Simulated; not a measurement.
ZrS₂, one structure, two calculations

Cell: a computed structure from the Materials Project (it need not be an observed phase) whose atoms were relaxed with PBE, the cell held.

```yaml
crystal:
  lattice:
    - [3.69138, 0.00000, 0.00000]
    - [-1.84569, 3.19683, 0.00000]
    - [0.00000, 0.00000, 6.04108]
  atoms:
    - { symbol: Zr, position: [0.00000, 0.00000, 0.00000] }
    - { symbol: S, position: [0.66667, 0.33333, 0.76141] }
    - { symbol: S, position: [0.33333, 0.66667, 0.23859] }
```

Atoms are numbered from 1 in the order listed; like atoms form one site, named after its first atom.

First run. Method: Kohn–Sham DFT, PBE, plane waves and PAW, scalar-relativistic, 420 eV cutoff, Γ-centred 10×10×6 k-points, Fermi–Dirac smearing 0.01 eV.

```csv
site,atom,V_zz (10²¹ V/m²),η
Zr,1,-0.57,0.00
S,2,-0.25,0.00
```

Second run. The same atoms and settings, except that the functional is r2SCAN and the cutoff is 500 eV.

**Question.** Given the first result, estimate the second.

**Answer.** 

```
site  atom   V_zz     η  change of V_zz
  Zr     1  -0.34  0.00           +0.23
   S     2  -0.22  0.00           +0.03
```

The largest change of V_zz is on Zr, from -0.57 to -0.34. In per cent, |V_zz| changes by -40 on Zr (all sites that start above 0.5).

For the first run: Without spin–orbit coupling (the program notes it for Zr) the gradients can shift by some per cent, and by up to a factor of two, as the program warns.
For the second run: Without spin–orbit coupling (the program notes it for Zr) the gradients can shift by some per cent, and by up to a factor of two, as the program warns.

Of two timed runs behind this (inputs of 3 atoms), the shorter took 14 s of wall time and the longer 20 s, on one thread of Arm Neoverse V2. Launch command: `dft run input.yaml --threads 1 --pin off --max-ram 3072MiB --backend cpu --events-out ev --progress --plain --runs-dir out`. The hosts were shared, so the times are rough. The program was a development build.
